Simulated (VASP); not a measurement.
# TbAu (Pm-3m) in VASP: reference runs, part 2 of 2

VASP 6.6.1. The steps go on from the part before.

## 6. Equation of state, PBE, collinear spin, ferromagnetic start, 23.32 Å³/atom (volume scaled by 1.02)

INCAR

```
PREC     = Accurate       # precision mode
ENCUT    = 520            # plane-wave cutoff, eV
EDIFF    = 1E-7           # SCF threshold, eV
ISMEAR   = -1             # smearing method
SIGMA    = 0.05           # smearing width, eV
LREAL    = F              # projectors in reciprocal space
LASPH    = T              # aspherical terms in the spheres
NELM     = 100            # most SCF steps
ALGO     = Normal         # electronic algorithm
ISIF     = 2              # what is computed and relaxed
LWAVE    = F              # write WAVECAR
LCHARG   = F              # write CHGCAR
ISPIN    = 2              # spin polarisation
MAGMOM   = 0 6            # initial moments
LORBIT   = 11             # projections on sites
LMAXMIX  = 6              # l up to which the mixer works
GGA      = PE             # functional
NBANDS   = 26             # bands
```

KPOINTS

```
regular mesh
0
Gamma
  8 8 8
```

POSCAR

```
TbAu
1.0
    3.5996828094      0.0000000000      0.0000000000
    0.0000000000      3.5996828094      0.0000000000
    0.0000000000      0.0000000000      3.5996828094
Au Tb
1 1
Direct
    0.0000000000      0.0000000000      0.0000000000
    0.5000000000      0.5000000000      0.5000000000
```

Potentials or basis: VASP PAW PBE potentials, release 64 (Au, Tb).

The run is started by

```bash
$ cat potpaw_PBE.64/Au/POTCAR potpaw_PBE.64/Tb/POTCAR > POTCAR
$ mpirun -np 1 vasp_std > vasp.out
```

It took 88 s on 1 thread of Intel Xeon 6975P-C (Granite Rapids), shared host; peak memory 0.24 GiB.

It converged, with:

* Free energy: -14.4597 eV
* Pressure: 2.3 GPa
* Band gap on the k mesh: none (metal or under the smearing width)
* Net moment: 5.80 μB per cell
* Site moments: Au -0.01; Tb +5.64 μB
* Valence electrons inside the program's atomic spheres: Au 9.73; Tb 16.29

Caveat: the magnetic or orbital state may not be the lowest; without U or exact exchange the f levels are misplaced, which can close gaps and shift moments and volumes.

## 7. Equation of state, PBE, collinear spin, ferromagnetic start, 23.78 Å³/atom (volume scaled by 1.04)

INCAR

```
PREC = Accurate
ENCUT = 520
EDIFF = 1E-7
ISMEAR = -1
SIGMA = 0.05
LREAL = F
LASPH = T
NELM = 120
ALGO = Normal
ISIF = 2
LWAVE = F
LCHARG = F
ISPIN = 2
MAGMOM = 0 6
LORBIT = 11
LMAXMIX = 6
GGA = PE
NBANDS = 26
```

KPOINTS

```
Automatic mesh
0
Gamma
  8 8 8
```

POSCAR

```
TbAu
1.0
    3.6230580281      0.0000000000      0.0000000000
    0.0000000000      3.6230580281      0.0000000000
    0.0000000000      0.0000000000      3.6230580281
Au Tb
1 1
Direct
    0.0000000000      0.0000000000      0.0000000000
    0.5000000000      0.5000000000      0.5000000000
```

Potentials or basis: VASP PAW PBE potentials, release 64 (Au, Tb).

The run is started by

```bash
$ cat potpaw_PBE.64/Au/POTCAR potpaw_PBE.64/Tb/POTCAR > POTCAR
$ mpirun -np 1 vasp_std > vasp.out
```

OUTCAR:

```text
PREC = Accurate
   ENCUT = 520
   EDIFF = 1E-7
   ISMEAR = -1
   LREAL = F
   LASPH = T
   NELM = 120
   ISIF = 2
   ISPIN = 2
   LORBIT = 11
   GGA = PE

 Found     35 irreducible k-points:

 Following reciprocal coordinates:
            Coordinates               Weight
  0.000000  0.000000  0.000000      1.000000
  0.125000  0.000000  0.000000      6.000000
  0.250000  0.000000  0.000000      6.000000
  0.375000  0.000000  0.000000      6.000000
[... 440 lines left out ...]
  external PRESSURE =       7.6360625 kB  Pullay stress =       0.0000000 kB

 VOLUME and BASIS-vectors are now :
 -----------------------------------------------------------------------------
  energy-cutoff  :      520.00
  volume of cell :       47.56
      direct lattice vectors                 reciprocal lattice vectors
     3.623058028  0.000000000  0.000000000     0.276009932  0.000000000  0.000000000
     0.000000000  3.623058028  0.000000000     0.000000000  0.276009932  0.000000000
     0.000000000  0.000000000  3.623058028     0.000000000  0.000000000  0.276009932

 POSITION                                       TOTAL-FORCE (eV/Angst)
 -----------------------------------------------------------------------------------
      0.00000      0.00000      0.00000         0.000000      0.000000      0.000000
      1.81153      1.81153      1.81153         0.000000      0.000000      0.000000
 -----------------------------------------------------------------------------------
    total drift:                                0.000000      0.000000      0.000000

  FREE ENERGIE OF THE ION-ELECTRON SYSTEM (eV)
  ---------------------------------------------------
  free  energy   TOTEN  =       -14.4689199409 eV

  energy  without entropy=      -14.4233637126  energy(sigma->0) =      -14.44614183

 total charge

# of ion       s       p       d       f       tot
--------------------------------------------------
    1        0.756   0.328   8.631   0.000   9.715
    2        2.062   5.641   0.419   8.160  16.281
--------------------------------------------------
tot          2.818   5.969   9.050   8.160  25.996

 magnetization (x)

# of ion       s       p       d       f       tot
--------------------------------------------------
    1       -0.013  -0.000  -0.000   0.000  -0.014
    2        0.000  -0.051   0.043   5.649   5.640
--------------------------------------------------
tot         -0.013  -0.051   0.042   5.649   5.627
```

OSZICAR:

```text
N       E                     dE             d eps       ncg     rms          rms(c)
DAV:   1     0.175081762509E+03    0.17508E+03   -0.11585E+04  5192   0.556E+03
DAV:   2     0.116015450589E+02   -0.16348E+03   -0.14089E+03  4884   0.460E+02
[... 25 lines left out ...]
DAV:  28    -0.144689159367E+02    0.46873E-04   -0.15727E-04  6384   0.450E-01    0.706E-02
DAV:  29    -0.144689201328E+02   -0.41961E-05   -0.35593E-05  6940   0.112E-01    0.871E-02
DAV:  30    -0.144689195611E+02    0.57172E-06   -0.51585E-06  6904   0.597E-02    0.907E-02
DAV:  31    -0.144689198582E+02   -0.29714E-06   -0.56687E-07  5142   0.256E-02    0.501E-02
DAV:  32    -0.144689199773E+02   -0.11908E-06   -0.12850E-07  3280   0.104E-02    0.192E-02
DAV:  33    -0.144689199409E+02    0.36391E-07   -0.92138E-08  2324   0.112E-02
   1 F= -.14468920E+02 E0= -.14446142E+02  d E =-.455562E-01  mag=     5.7997
```

stdout:

```text
POSCAR found type information on POSCAR AuTb
 POSCAR found :  2 types and       2 ions
 scaLAPACK will be used
 LDA part: xc-table for (Slater+PW92), standard interpolation
 POSCAR, INCAR and KPOINTS ok, starting setup
 FFT: planning ... GRIDC
 FFT: planning ... GRID_SOFT
 FFT: planning ... GRID
 WAVECAR not read
 entering main loop
```

Run time: 91 s. Hardware: 1 thread of Intel Xeon 6975P-C (Granite Rapids), shared host; peak memory 0.23 GiB.

What came out:

* Free energy: -14.4689 eV
* Pressure: 0.8 GPa
* Band gap on the k mesh: none (metal or under the smearing width)
* Net moment: 5.80 μB per cell
* Site moments: Au -0.01; Tb +5.64 μB
* Valence electrons inside the program's atomic spheres: Au 9.71; Tb 16.28

Caveat: the magnetic or orbital state may not be the lowest; without U or exact exchange the f levels are misplaced, which can close gaps and shift moments and volumes.

## 8. Equation of state, PBE, collinear spin, ferromagnetic start, 24.24 Å³/atom (volume scaled by 1.06)

INCAR

```
ALGO     = Normal         # electronic algorithm
EDIFF    = 1E-7           # SCF threshold, eV
ENCUT    = 520            # plane-wave cutoff, eV
GGA      = PE             # functional
ISIF     = 2              # what is computed and relaxed
ISMEAR   = -1             # smearing method
ISPIN    = 2              # spin polarisation
LASPH    = True           # aspherical terms in the spheres
LCHARG   = False          # write CHGCAR
LMAXMIX  = 6              # l up to which the mixer works
LORBIT   = 11             # projections on sites
LREAL    = False          # projectors in reciprocal space
LWAVE    = False          # write WAVECAR
MAGMOM   = 0 6            # initial moments
NBANDS   = 26             # bands
NELM     = 100            # most SCF steps
PREC     = Accurate       # precision mode
SIGMA    = 0.05           # smearing width, eV
```

KPOINTS

```
k-points
0
Gamma
  8 8 8
```

POSCAR

```
TbAu
1.0
    3.6461354530      0.0000000000      0.0000000000
    0.0000000000      3.6461354530      0.0000000000
    0.0000000000      0.0000000000      3.6461354530
Au Tb
1 1
Direct
    0.0000000000      0.0000000000      0.0000000000
    0.5000000000      0.5000000000      0.5000000000
```

The run is started by

```bash
$ cat potpaw_PBE.64/Au/POTCAR potpaw_PBE.64/Tb/POTCAR > POTCAR
$ mpirun -np 1 vasp_std > vasp.out
```

Run time: 80 s. Hardware: 1 thread of Intel Xeon 6975P-C (Granite Rapids), shared host; peak memory 0.23 GiB.

The run converged. Its results:

| Item | Value |
| --- | --- |
| Free energy | -14.4698 eV |
| Pressure | -0.7 GPa |
| Band gap on the k mesh | none (metal or under the smearing width) |
| Net moment | 5.80 μB per cell |
| Site moments | Au -0.01; Tb +5.64 μB |
| Valence electrons inside the program's atomic spheres | Au 9.70; Tb 16.27 |

Caveat: the magnetic or orbital state may not be the lowest; without U or exact exchange the f levels are misplaced, which can close gaps and shift moments and volumes.

## 9. Equation of state, PBE, collinear spin, ferromagnetic start

Potentials or basis: VASP PAW PBE potentials, release 64 (Au, Tb).

This step only gathers the single runs of the series.

What came out:

| Item | Value |
| --- | --- |
| Equilibrium volume | 23.90 Å³/atom (rough: see the caveat) |
| Bulk modulus | 289 GPa (rough) |

Energy against volume, from the lowest point:
```
volume (Å³/atom)  energy (meV/atom)
          21.493              76.58
          21.950              49.52
          22.407              76.60
          22.865              14.39
          23.322               5.05
          23.779               0.42
          24.236               0.00
```

Caveat: the fit is doubtful: noisy points or a state that changes with volume; the magnetic or orbital state may not be the lowest; without U or exact exchange the f levels are misplaced, which can close gaps and shift moments and volumes.
